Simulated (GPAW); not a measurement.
Here is a GPAW 26.7.0 calculation.

The input run.py:

```python
from ase import Atoms
from ase.dft.bandgap import bandgap
from ase.io import write
from gpaw import GPAW, PW

atoms = Atoms(['Ir', 'W'],
              cell=[[2.8060795107, 0.0, 0.0],
                    [-1.4030397553, 2.4301361413, 0.0],
                    [0.0, 0.0, 4.483946]],
              scaled_positions=[[0.0, 0.0, 0.5],
                                [0.6666666667, 0.3333333333, 0.0]],
              pbc=True)

calc = GPAW(mode=PW(600),
            xc={'name': 'optB88-vdW', 'backend': 'libvdwxc'},
            kpts={'size': (11, 11, 6), 'gamma': True},
            occupations={'name': 'fermi-dirac', 'width': 0.05},
            nbands=28,
            convergence={'density': 1e-05, 'energy': 1e-05},
            maxiter=150,
            legacy_gpaw=True,
            txt='gpaw.txt')
atoms.calc = calc
energy = atoms.get_potential_energy()
forces = atoms.get_forces()
calc.write('gs.gpw')
write('result.traj', atoms)
print(f'Energy: {energy:.6f} eV')
print('Forces (eV/A):')
print(forces.round(4))
print('Fermi level:', round(calc.get_fermi_level(), 4), 'eV')
print(f'Gap: {bandgap(calc)[0]:.4f} eV, direct: {bandgap(calc, direct=True)[0]:.4f} eV')
```

Potentials or basis: GPAW PAW data sets (gpaw-data 1.2.1), pw.

The run is started by

```sh
$ OMP_NUM_THREADS=1 python run.py
```

(1) Estimate the band gap on the k mesh.

## Answers

(1) none (metal or under the smearing width).

Caveat: the PAW data sets were made with another functional, which shifts forces and pressure a little.

Time and hardware: the optB88-vdW single point behind this (2 atoms in its input) took 23 s of wall time on one thread of Arm Neoverse V2. The host was shared with other jobs.
